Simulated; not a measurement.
Crystal: MnAs.

```
As Mn
1.0
     3.71000    0.00000    0.00000
    -1.85500    3.21295    0.00000
     0.00000    0.00000    5.69100
As Mn
2 2
Cartesian
  1.8550 1.0710 4.2683
  0.0000 2.1420 1.4227
  0.0000 0.0000 2.8455
  0.0000 0.0000 0.0000
```

| Property | Result |
| --- | --- |
| Program | unnamed code |
| Task | relaxation of cell and atoms |
| Functional | PBEsol |
| Dispersion | D3(BJ) |
| Potentials or basis | built-in PAW |
| Cutoff | 420 eV (not typed: the program's choice for these potentials) |
| k mesh | 8 × 8 × 5 |
| Occupations | fermi-dirac, width 0.05 eV |
| Spin | collinear spin, ferromagnetic start |
| Starting moments | [0.0, 0.0, 4.0, 4.0] μB |

At the start: volume 16.96 Å³/atom.

How do energy, volume and symmetry change on relaxing?

It ends after 7 steps and the volume is 14.12 Å³/atom (-16.7 %); space group P6_3/mmc (No. 194, to 0.05 Å); moment 4.41 μB per cell.

Step by step:
| step | energy change (eV) | largest force (eV/Å) | volume (Å³) |
| --- | --- | --- | --- |
| 1 | 0.0000 | 0.0000 | 67.84 |
| 2 | -0.4311 | 0.0000 | 61.12 |
| 3 | -0.4570 | 0.0000 | 52.99 |
| 4 | -0.5419 | 0.0000 | 57.21 |
| 5 | -0.5461 | 0.0000 | 56.48 |
| 6 | -0.5462 | 0.0000 | 56.48 |
| 7 | -0.5440 | 0.0000 | 56.48 |

Final structure:
```yaml
crystal:
  lattice:
    - [3.51672, 0.00000, 0.00000]
    - [-1.75836, 3.04557, 0.00000]
    - [0.00000, 0.00000, 5.27324]
  atoms:
    - { symbol: As, position: [0.66667, 0.33333, 0.75000] }
    - { symbol: As, position: [0.33333, 0.66667, 0.25000] }
    - { symbol: Mn, position: [0.00000, 0.00000, 0.50000] }
    - { symbol: Mn, position: [0.00000, 0.00000, 0.00000] }
```

Caveat: the volume moved by over 15 %; the plane-wave basis is chosen anew once the cell has moved, so the energies of steps on either side of that aren't comparable; the volume moved by -17 % from the deposited cell, more than functionals usually miss; only a ferromagnetic start was run, and an antiferromagnetic order may lie lower in energy; the PAW data sets come from PBE, with cores solved anew for the run's functional, which leaves a small shift of forces and pressure.

Time and hardware: the PBEsol+D3(BJ) cell relaxation behind this (4 atoms in its input) took 38 s of wall time on 2 threads of Intel Xeon Platinum 8175M (Skylake/Cascade Lake), with a peak memory of 0.49 GiB. The command was `dft run input.yaml --threads 2 --pin off --max-ram 5632MiB --backend cpu --events-out ev --progress --plain --runs-dir out`. The host was shared, so the time is rough. The program was a development build.
